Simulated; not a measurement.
**GeS2 (Fdd2)**

All numbers below come from DFT PBE, scalar-relativistic, plane waves, PAW.

Settings: cutoff 420 eV, Γ-centred mesh 6×6×6 on the computed 18-atom cell, Gaussian smearing of 0.02 eV; no spin polarisation.

The structure is relaxed at this level of theory with its symmetry kept. This form isn't the usual stable structure of the compound.

```
CELL_PARAMETERS angstrom
0.00000 11.51522 4.15691
5.55821 0.00000 4.15691
5.55821 11.51522 0.00000
ATOMIC_POSITIONS crystal
Ge 0.98265 0.98265 0.01735
Ge 0.23265 0.23265 0.26735
Ge 0.99678 0.00066 0.27684
Ge 0.00066 0.99678 0.72571
Ge 0.52429 0.97316 0.24934
Ge 0.97316 0.52429 0.25322
S 0.18400 0.12984 0.95971
S 0.12984 0.18400 0.72645
S 0.52355 0.29029 0.12016
S 0.29029 0.52355 0.06600
S 0.64973 0.02610 0.30117
S 0.02610 0.64973 0.02300
S 0.22700 0.94883 0.22390
S 0.94883 0.22700 0.60027
S 0.77626 0.69798 0.48006
S 0.69798 0.77626 0.04570
S 0.20430 0.76994 0.55202
S 0.76994 0.20430 0.47374
```

* Space group: Fdd2 (No. 43)
* Volume per atom: 29.56 Å³
* Formation energy from the elements' standard states (uncorrected): -0.337 eV/atom
* Kohn–Sham band gap: 2.21 eV, indirect from (0.000, 0.260, 0.260) to Γ
* Löwdin character of the top 1 eV of the valence band: S 3p 97 %
* Löwdin character of the lowest 1 eV of the conduction band: S 3p 51 %, Ge 4s 30 %, Ge 4p 9 %, unprojected 5 %
* Electron masses at the edge by Cartesian direction of the standard setting (m_e; degenerate bands sorted by energy; no spin-orbit coupling): x: 0.27; y: 1.2; z: 0.39
* Hole masses at the edge by Cartesian direction of the standard setting (m_e; degenerate bands sorted by energy; no spin-orbit coupling): x: 4.3; y: 1.2; z: over 30

Cost: 3 runs of about 53 core-minutes in all, on Intel Xeon Processor @ 2.70GHz (shared hosts).